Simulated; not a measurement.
**²⁰⁹Bi nuclear quadrupole resonance in Bi4Se3**

Cell: a structure deposited in the COD, taken as it stands.

```cif
data_Bi4Se3
_symmetry_space_group_name_H-M 'R-3m:H'
_symmetry_Int_Tables_number 166
_cell_length_a 4.2700
_cell_length_b 4.2700
_cell_length_c 40.0000
_cell_angle_alpha 90.000
_cell_angle_beta 90.000
_cell_angle_gamma 120.000
loop_
_atom_site_label
_atom_site_type_symbol
_atom_site_symmetry_multiplicity
_atom_site_Wyckoff_symbol
_atom_site_fract_x
_atom_site_fract_y
_atom_site_fract_z
Bi1 Bi 6 c 0.0000 0.0000 0.1445
Bi3 Bi 6 c 0.0000 0.0000 0.2870
Se5 Se 6 c 0.0000 0.0000 0.4170
Se7 Se 3 a 0.0000 0.0000 0.0000
```

One atom of each set is listed; the run and its k-mesh use a cell of 7 atoms with edges of 13.56, 13.56, 13.56 Å.

Level of theory: DFT, PBE, plane waves and PAW, scalar-relativistic, 420 eV cutoff, Γ-centred 12×12×12 k-points, Fermi–Dirac smearing 0.02 eV.

²⁰⁹Bi: I = 9/2, Q = -516.0 mb (year-2017 value). Static lattice, zero field.

Question: Predict the zero-field ²⁰⁹Bi lines of each site.

Answer: For I = 9/2 and η = 0 the lines are |C_Q|/24 times 1, 2, 3 and 4; η shifts the lowest up most.

| site | atoms | V_zz (10²¹ V/m²) | C_Q (MHz) | η | line frequencies (MHz) |
| --- | --- | --- | --- | --- | --- |
| Bi1 | 2 | 8.11 | -101 | 0.00 | 4.22, 8.43, 12.7, 16.9 |
| Bi3 | 2 | -4.58 | 57.1 | 0.00 | 2.38, 4.76, 7.14, 9.52 |

An axis of threefold or higher order runs through Bi1 and Bi3, so V_zz lies along it and η is zero.

The run finds no gap above 0.1 eV (a metal, or nearly one), so the gradients can move by 10 % or more with the k-mesh. Spin–orbit coupling is left out, which by the program's warning shifts gradients at and beside heavy atoms such as Bi by some per cent, and by up to a factor of two. Newer work puts Q(²⁰⁹Bi) near −420 mb, which would lower these couplings by about a fifth.

Cost: the run behind this (7 atoms in its input) needed 77 s on one thread of Intel Xeon 6975P-C (Granite Rapids), with a peak memory of 1.7 GiB. Launch command: `dft run input.yaml --threads 1 --pin off --max-ram 3072MiB --backend cpu --events-out ev --progress --plain --runs-dir out`. The host was shared, and the program was a development build.
